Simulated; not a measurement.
YbSn3:

```
Yb Sn
1.0
     4.86100    0.00000    0.00000
     0.00000    4.86100    0.00000
     0.00000    0.00000    4.86100
Yb Sn
1 3
Cartesian
  0.0000 0.0000 0.0000
  2.4305 2.4305 0.0000
  2.4305 0.0000 2.4305
  0.0000 2.4305 2.4305
```

Base run:

- Program: an electronic-structure code
- Functional: PBEsol
- Potentials or basis: all-electron LAPW, scalar-relativistic
- Cutoff: 177 eV
- Density cutoff: 707 eV
- Basis error allowed: 0.002 eV/atom
- k mesh: 6 × 6 × 6
- Occupations: fermi-dirac, width 0.05 eV
- Spin: collinear spin, ferromagnetic start
- Starting moments: [1.0, 0.0, 0.0, 0.0] μB

Its results: pressure -5.8 GPa; net moment 0.00 μB per cell.

Task: After a change of settings the same cell gave: pressure -7.3 GPa; net moment 0.00 μB per cell. Which change was it?
A. basis error allowed from 0.002 eV/atom to 0.001 eV/atom
B. functional from PBEsol to r2SCAN
C. functional from PBEsol to LDA

Result: C.

LDA binds more tightly than PBEsol, so the same cell stands under less pressure.

Caveats: an open f shell can end in a state above the lowest.

Not every run made on this cell is shown here.

Wall-clock times with 4 atoms in the input: PBEsol single point, 37 s; LDA band structure, 61 s; PBEsol band structure, 62 s; r2SCAN band structure, 89 s. They ran on 4 threads of Arm Neoverse V1 or Arm Neoverse V2. Each time covers all that its run computed. The hosts were shared, so the times are rough. The program was a development build.
